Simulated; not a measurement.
## How far is PAW off for CuCl?

```
CELL_PARAMETERS angstrom
0.00000 2.76430 2.71010
2.76430 0.00000 2.71010
2.76430 2.76430 0.00000
ATOMIC_POSITIONS crystal
Cu 0.00000 0.00000 0.00000
Cl 0.75000 0.75000 0.75000
```

Atom numbers follow the list: Cu1, Cl2.

The cell comes from COD entry 9013925, which wasn't checked; take it as a given geometry. The listed cell was then made from it by scaling, straining or moving an atom.

Levels of theory: DFT, LDA, PAW with the program's default frozen-core files, scalar-relativistic; DFT, LDA, all-electron LAPW, scalar-relativistic.

For PAW: a Γ-centred 13×13×13 k mesh, Fermi–Dirac smearing of 0.05 eV, cutoff 420 eV, no spin polarisation; the PAW files were made with PBE, and the program remakes their frozen cores for this functional. LAPW targets a basis error of 0.25 meV/atom. The runs share mesh, smearing and spin set-up. Plane-wave (PAW) pressures include the program's estimate of the Pulay term.

Stress and pressure are positive in compression.

The change that made this cell: equal xx and yy strain of +2 %.

PAW results:

```csv
quantity,PAW
pressure (GPa),-7.93
stress xx (GPa),-8.07
stress zz (GPa),-7.65
band gap (eV),0.303
```

What does LAPW (all electrons) give for the same quantities?


| quantity | LAPW |
| --- | --- |
| pressure (GPa) | -7.92 |
| stress xx (GPa) | -8.06 |
| stress zz (GPa) | -7.64 |
| band gap (eV) | 0.308 |

Time and hardware: of two timed runs behind this (inputs of 2 atoms), the shorter needed 14 s of wall time and the longer 91 s, on one thread of Arm Neoverse V2. Launch command: `dft run input.yaml --threads 1 --pin off --max-ram 3072MiB --backend cpu --events-out ev --progress --plain --runs-dir out`. The hosts were shared with other jobs. The program was a development build.
